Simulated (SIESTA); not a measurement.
GaAgS2, 8 atoms in the cell. The typed cell holds 8 atoms: a = 5.751 Å, b = 5.751 Å, c = 6.595 Å, α = 115.80°, β = 115.80°, γ = 90.01°. The cell comes from a database or a generator and needn't be the stable form of this composition. The cell isn't the ideal one: atoms moved at random, drawn with an rms of 0.02 Å.

| Property | Result |
| --- | --- |
| Program | SIESTA 5.4.2 |
| Task | single point |
| Functional | vdW-DF-cx |
| Potentials or basis | PseudoDojo 0.4 standard (PBE files) |
| Basis | DZ (energy shift 0.0005 Ry; radii capped at 9.5 bohr) |
| Grid cutoff | 800 Ry |
| Energy shift | 0.0005 Ry |
| k mesh | 5 × 5 × 5 |
| Occupations | fermi-dirac, width 0.05 eV |
| Spin | no spin polarisation |
| diagonaliser | Divide-and-Conquer-2stage |

Potentials or basis: PseudoDojo 0.4 standard (PBE files), DZ (energy shift 0.0005 Ry; radii capped at 9.5 bohr).

Run with:

```console
$ siesta < GaAgS2.fdf > GaAgS2.out 2>&1
```

Hardware: 1 thread of Arm Neoverse V1, on a shared host.

Estimate the wall time of this run.

Run time: 3.2 min on 1 thread of Arm Neoverse V1, on a shared host, peak memory 0.75 GiB. Counts: scf iterations 11, k points 63, bands 90.
